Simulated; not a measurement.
Structure from Materials Project entry mp-417 (possibly hypothetical), not relaxed further.

MnRh: DFT, PBE, all-electron PAW with datasets made for the crystal, scalar-relativistic.

Command: `dft run input.yaml --threads 1 --pin off --max-ram 3072MiB --backend cpu --events-out ev --progress --plain --runs-dir out` The run took 17 s on 1 thread of AMD EPYC 9R45 (Zen 5) (shared host).

```yaml
crystal:
  lattice:
    - [3.02748965, 0.0, 0.0]
    - [0.0, 3.02748965, 0.0]
    - [0.0, 0.0, 3.02748965]
  atoms:
    - { symbol: Mn, position: [0.0, 0.0, 0.0], spin: 4.0 }
    - { symbol: Rh, position: [0.5, 0.5, 0.5], spin: 1.0 }
magnetization:
  spin_polarized: true
kpoints:
  mp_grid: { grid: [11, 11, 11] }
  band_path:
    path:
      - [0.0, 0.0, 0.0]
      - [0.0, 0.5, 0.0]
      - [0.5, 0.5, 0.0]
      - [0.0, 0.0, 0.0]
      - [0.5, 0.5, 0.5]
      - [0.0, 0.5, 0.0]
      - [0.5, 0.5, 0.5]
      - [0.5, 0.5, 0.0]
    npoints: 8
scf:
  occupations: { method: fermi_dirac, width: 0.05 }
hamiltonian:
  xc: pbe
  pseudopotentials: { kind: all_electron, datasets: crystal }
output:
  forces: true
  stress: true
  eigenvalues: true
  efg: { contact_densities: true }
```

Output:

```
hamiltonian.pseudopotentials.datasets: crystal makes datasets for this crystal and solves the spheres of its atoms anew in each pass: cutoff 280.0 eV, the density's 1120.0 eV; for an error of 0.50 meV an atom under PBE, 1.0 meV for the cell; an energy difference from a run of another recipe may be off by several times the error for the cell, under r2SCAN by more, where some 0.1 meV an atom stays at smaller errors; Mn in spheres of 1.286 Å, 15 of its electrons in bands; Rh in spheres of 1.334 Å, 17 of its electrons in bands
Rh: output.efg is read without spin–orbit coupling, which moves field gradients at and beside such atoms by some per cent and up to a factor of two; PAW files take it under magnetization.noncollinear and magnetization.spin_orbit
Engine: dft
Pseudopotentials: kind: all_electron
Pseudopotential: Mn, paw, valence charge 15, recommended cutoff 280 eV (normal), Koelling and Harmon's equation, gaussian nucleus
Pseudopotential: Rh, paw, valence charge 17, recommended cutoff 280 eV (normal), Koelling and Harmon's equation, gaussian nucleus
Functional definition: PBE
  parameter kappa = 0.804
  parameter beta = 0.06672455060314922
  exchange = pbe_x(kappa = kappa, mu = beta*pi^2/3)
  correlation = pbe_c(beta = beta)
a search for the magnetic state begins, with frozen cores and fixed partial waves. It gives no result and prints no iterations
the search for the magnetic state of this step took 11 SCF iterations with frozen cores. It stayed in its first state, in which the spheres begin
Crystal: 2 atoms, lattice volume = 27.749 Å³
Basis set: ecut = 280 eV, 305 PW (Γ), exchange–correlation on 36×36×36 points (8 copies of the dense FFT grid, shifted against one another)
Bands: 23, of which v1, the nominal top of the filled ones, is band 16 counted from 1 (15 counted from 0)
Symmetry: 48 space group operations
Space group: Pm-3m (ITA 221), of the structure as read, at distance tolerance 3.0e-5 Å
Magnetic group: BNS 221.92 (UNI 1594), of the structure as read, at distance tolerance 3.0e-5 Å
k-points: 56 of 1331
Non-local potential: Mn, projectors of the file, l = 0: 2, l = 1: 2, l = 2: 2
Non-local potential: Rh, projectors of the file, l = 0: 2, l = 1: 2, l = 2: 2
PAW form: soft (Blöchl's): semilocal exchange-correlation on the pseudo side does not see the compensation charge
PAW one-centre angular grid: Mn, 590 points (default); XC on its mesh's 1917 points in the sphere
PAW one-centre angular grid: Rh, 590 points (default); XC on its mesh's 1869 points in the sphere
Initial density: read from a saved state, or passed on in memory by an earlier SCF of this step, an earlier step, the calling program or the single point that the run made first
Starting moments: Σ|m| = 5 μB on 2 of 2 sites; this step starts from the density that it was given
Initial wavefunctions: pseudopotential atomic-orbital guess
Functional: x = pbe(κ = 0.804, μ = 0.2195149727645171), c = pbe(β = 0.06672455060314922)
iter 1 solved again at ethr=5.40e-5 eV; its pass at ethr=1.00e-1 eV (dr2=1.73e-2 eV) is discarded
SCF iter   1: F=—  HF=-161715.778814 eV  |F-HF|=—  |Δ(HF+E_count)|=         —  Δρ=1.09e-2 (↑1.09e-2 ↓5.22e-3)  dr2=2.68e-2  dr2_m=4.04e-3  M=4.056 μB ∫|m|=4.135 μB  β_m=0.30  ethr=5.40e-5  ⟨swp⟩=4.0  Hψ=15309  notcnv=0
preconditioner: auto → none  [metal: Δε(μ)=0.007 eV  Ē_g=9.035 eV  σ=0.050 eV  W_gap=0.03  n_scr=6 (ndim 8)  ℏωp=28.2 eV  f_vac=0.000  D(μ)=1.57/eV (n_scr^D=18)]
SCF iter   2: F=—  HF=-161715.773674 eV  |F-HF|=—  |Δ(HF+E_count)|=   5.14e-3  Δρ=1.51e-2 (↑1.51e-2 ↓1.03e-2)  dr2=1.68e-1  dr2_m=3.34e-3  M=4.055 μB ∫|m|=4.129 μB  β_m=0.33  ethr=5.40e-5  ⟨swp⟩=3.0  Hψ=6224  notcnv=0
SCF iter   3: F=—  HF=-161715.793672 eV  |F-HF|=—  |Δ(HF+E_count)|=   2.00e-2  Δρ=1.67e-2 (↑1.17e-2 ↓1.67e-2)  dr2=3.31e-1  dr2_m=2.80e-3  M=4.051 μB ∫|m|=4.132 μB  β_m=0.19  ethr=5.40e-5  ⟨swp⟩=3.1  Hψ=6542  notcnv=0
SCF iter   4: F=—  HF=-161715.759695 eV  |F-HF|=—  |Δ(HF+E_count)|=   3.40e-2  Δρ=3.76e-3 (↑3.76e-3 ↓1.46e-3)  dr2=2.86e-3  dr2_m=4.30e-4  M=4.055 μB ∫|m|=4.133 μB  β_m=0.28  ethr=5.40e-5  ⟨swp⟩=3.0  Hψ=6103  notcnv=0
iter 5 solved again at ethr=5.84e-7 eV; its pass at ethr=8.94e-6 eV (dr2=1.87e-4 eV) is discarded
SCF iter   5: F=—  HF=-161715.763699 eV  |F-HF|=—  |Δ(HF+E_count)|=   4.00e-3  Δρ=7.30e-4 (↑7.30e-4 ↓3.88e-4)  dr2=1.86e-4  dr2_m=2.56e-5  M=4.056 μB ∫|m|=4.135 μB  β_m=0.28  ethr=5.84e-7  ⟨swp⟩=2.0  Hψ=9985  notcnv=0
SCF iter   6: F=—  HF=-161715.763812 eV  |F-HF|=—  |Δ(HF+E_count)|=   1.13e-4  Δρ=5.69e-4 (↑5.69e-4 ↓2.57e-4)  dr2=7.70e-5  dr2_m=1.35e-5  M=4.056 μB ∫|m|=4.135 μB  β_m=0.57  ethr=5.80e-7  ⟨swp⟩=2.0  Hψ=4404  notcnv=0
SCF iter   7: F=—  HF=-161715.763966 eV  |F-HF|=—  |Δ(HF+E_count)|=   1.54e-4  Δρ=6.48e-5 (↑6.48e-5 ↓3.26e-5)  dr2=1.46e-6  dr2_m=4.00e-7  M=4.056 μB ∫|m|=4.136 μB  β_m=0.69  ethr=2.41e-7  ⟨swp⟩=2.9  Hψ=4647  notcnv=0
SCF iter   8: F=—  HF=-161715.763966 eV  |F-HF|=—  |Δ(HF+E_count)|=   2.65e-7  Δρ=2.47e-5 (↑1.57e-5 ↓2.47e-5)  dr2=1.78e-7  dr2_m=7.54e-8  M=4.056 μB ∫|m|=4.136 μB  β_m=0.85  ethr=4.55e-9  ⟨swp⟩=2.7  Hψ=4764  notcnv=0
SCF iter   9: F=—  HF=-161715.763967 eV  |F-HF|=—  |Δ(HF+E_count)|=   1.20e-7  Δρ=1.99e-5 (↑1.43e-5 ↓1.99e-5)  dr2=4.09e-7  dr2_m=8.12e-9  M=4.056 μB ∫|m|=4.136 μB  β_m=0.85  ethr=5.56e-10  ⟨swp⟩=2.8  Hψ=4917  notcnv=0
SCF iter  10: F=-161715.763966 eV  HF=-161715.763966 eV  |F-HF|=2.04e-10  |Δ(HF+E_count)|=   4.56e-8  Δρ=1.67e-6 (↑9.30e-7 ↓1.67e-6)  dr2=3.29e-10  dr2_m=4.15e-10  M=4.056 μB ∫|m|=4.136 μB  ethr=5.56e-10  ⟨swp⟩=2.5  Hψ=4485  notcnv=0
SCF 1 converged in 10 iterations: F = -161715.763965 eV  dr2 = 3.29e-10
  Residual-converged pass: ⟨swp⟩=2.8  Hψ=4594  notcnv=0  max |occ|·‖R‖ = 5.2e-6 eV (tolerance 5.3e-6 eV)  dr2=2.95e-10  dr2_m=4.08e-10  dr2_onsite=9.73e-10  max |Δocc| = 1.7e-10
  greatest PAW one-centre occupation: 1.013 electrons in one spin orbital (limit 2), on the Mn atom at site 0 (counted from 0), in its partial waves of l = 1
NSCF: frozen V_eff on 57 k-points
SCF converged after 10 iterations
Magnetization: 4.0561 μB (18.0281 up, 13.9719 down)
Absolute magnetization: 4.1360 μB (∫|ρ↑−ρ↓|)
Spin contamination: 0.0228 ħ² per cell (⟨S²⟩ above its minimum at these occupations)
Per-site moments (μB) at R_I (Å): [(3.4433490192976985, 1.0815267154702144), (0.5292764852998818, 1.0815267154702144)]
Free energy (F): -161715.763965 eV
Harris-Foulkes:  -161715.763965 eV  (|F-HF|=2.04e-10)
Internal energy: -161715.750993 eV  (E = F + TS)
E sigma→0 (E₀):  -161715.757479 eV
Entropy (-TS):   -0.012972 eV (-6.486 meV/atom)
Past the cutoff: the bands carry plane waves up to 1.75 times it, of which those up to 1.5 times it add -0.000839 eV an atom, each by itself; the spheres take 0.000341 eV an atom off the energy for waves past 1.75 times it
By the cutoff:   a pressure is off by up to 0.009 GPa (1.2 times the spheres' own share and the shells' term, over an atom's volume, and 0.004 GPa: a bound that held against runs at twice the plane waves)
Past the cutoffs: a stress includes 0.0021 GPa for waves and charges beyond them, in addition to the slope of what the spheres take
In the spheres:  the bands' charges fall short by 3.2e-6 e at most (sound up to 1e-3)
Fermi energy:    19.933788 eV
--- Per-component energies (eV) ---
  The terms above E_closure are by the made datasets' own strengths, without shells solved beside the bands.
--- Forces (eV/Å), atoms counted from 1 ---
  atom   1  Mn     0.00000000     0.00000000     0.00000000
  atom   2  Rh     0.00000000    -0.00000000     0.00000000
  max |Σ_I F_I| component: 1.01e-29 eV/Å
--- Stress (GPa, compression-positive) ---
        0.830011       0.000000       0.000000
        0.000000       0.830011       0.000000
        0.000000       0.000000       0.830011
  P = ⅓ Tr σ = 0.8300 GPa (8.300 kbar)
--- PAW observables at the nuclei: V_zz in 10²¹ V/m², potentials from the cell's mean, atoms counted from 1 ---
  atom   1  Mn V_zz =    -0.000000   η = 0.0000   by run symmetry: forbidden
            electrostatic potential = -3038.656745 V   contact ρ = 87855.620031 e/Å³   contact ρ_s (e/Å³): all electrons -2.448460, valence +6.880965
  atom   2  Rh V_zz =    -0.000000   η = 0.0000   by run symmetry: forbidden
            electrostatic potential = -7025.543453 V   contact ρ = 789913.669563 e/Å³   contact ρ_s (e/Å³): all electrons -5.312156, valence -4.777352
--- Band table (eV; the first three rows and the last of 112) ---
  k-point 0 ↑: bands = ["-60.9682", "-58.5969", "-29.6830", "-29.6830", "-29.6830", "-26.4353", "-26.4353", "-26.4353", "12.0103", "14.5836", "14.5836", "17.2695", "17.2695", "17.2695", "18.8070", "18.8070", "20.2341", "20.2341", "20.2341", "28.5875"]
  k-point 1 ↑: bands = ["-60.9677", "-58.5965", "-29.6862", "-29.6821", "-29.6821", "-26.4454", "-26.4355", "-26.4355", "12.1721", "14.6579", "14.6808", "17.2681", "17.2681", "17.3220", "18.7129", "18.8439", "20.0399", "20.0399", "20.1690", "27.7664"]
  k-point 2 ↑: bands = ["-60.9665", "-58.5953", "-29.6947", "-29.6796", "-29.6796", "-26.4722", "-26.4358", "-26.4358", "12.6403", "14.8766", "14.9457", "17.2739", "17.2739", "17.4758", "18.4403", "18.9497", "19.5583", "19.5583", "19.9814", "26.0107"]
  k-point 55 ↓: bands = ["-58.1237", "-57.1447", "-26.1155", "-26.0888", "-26.0888", "-25.9740", "-25.9740", "-25.9470", "16.1253", "16.1994", "16.1994", "18.9765", "18.9765", "19.0128", "20.4578", "20.4578", "22.5909", "22.5909", "27.7418", "28.7739"]
```

The magnetic state is the one reached from the start moments; no search over orders was made, so it needn't be the ground state.
